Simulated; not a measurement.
How MnNi answers to pressure

```
Mn Ni
1.0
     2.98000    0.00000    0.00000
     0.00000    2.98000    0.00000
     0.00000    0.00000    2.98000
Mn Ni
1 1
Direct
  0.00000 0.00000 0.00000
  0.50000 0.50000 0.50000
```

The geometry is COD entry 1523523, unchecked; take it as a test cell.

The magnetic state is the one reached from the start moments; no search over orders was made, so it needn't be the ground state.

Method: DFT, PBE, all-electron LAPW, scalar-relativistic.

Numerical set-up: a Γ-centred 12×12×12 k mesh, Fermi–Dirac smearing of 0.05 eV, basis error target 1 meV/atom, spin-polarised from start moments Mn1 4, Ni2 1.5 μB.

The cell is scaled evenly with fractional coordinates held.

| V/V(cell) | P (GPa) | cell moment (μB) |
| --- | --- | --- |
| 0.9750 | -4.88 | 4.473 |
| 1.0000 | -7.90 | 4.501 |
| 1.0250 | -10.54 | 4.521 |
| 1.0500 | -12.80 | 4.540 |

Task: From the rows at 0.9750 and 1.0250, what is the bulk modulus at the cell's volume?

Result: B = −ΔP/Δln V = −[(-10.54) − (-4.88)]/0.05001 = 113.2 GPa. This is the modulus at -7.90 GPa, not at zero pressure.

In a magnetic metal the moment, and with it the modulus, depend on the k mesh by some per cent, and the slopes vary along the table.

Task: How does the moment scale with volume?

Result: dln M/dln V = ln(4.521/4.473)/0.05001 = 0.21: expansion raises it.

Task: Predict the row at V/V(cell) = 0.9500. How far is a linear estimate of P off?

Result: P = -1.45 GPa, moment 4.436 μB. The linear estimate P(cell) − B ln(V/V(cell)) = -2.09 GPa misses by 0.64 GPa, since the modulus grows under compression.

Time and hardware: 5 timed runs behind this (inputs of 2 atoms) took 49 to 67 s of wall time each (median 51 s), on one thread (processor not recorded). The program was a development build.
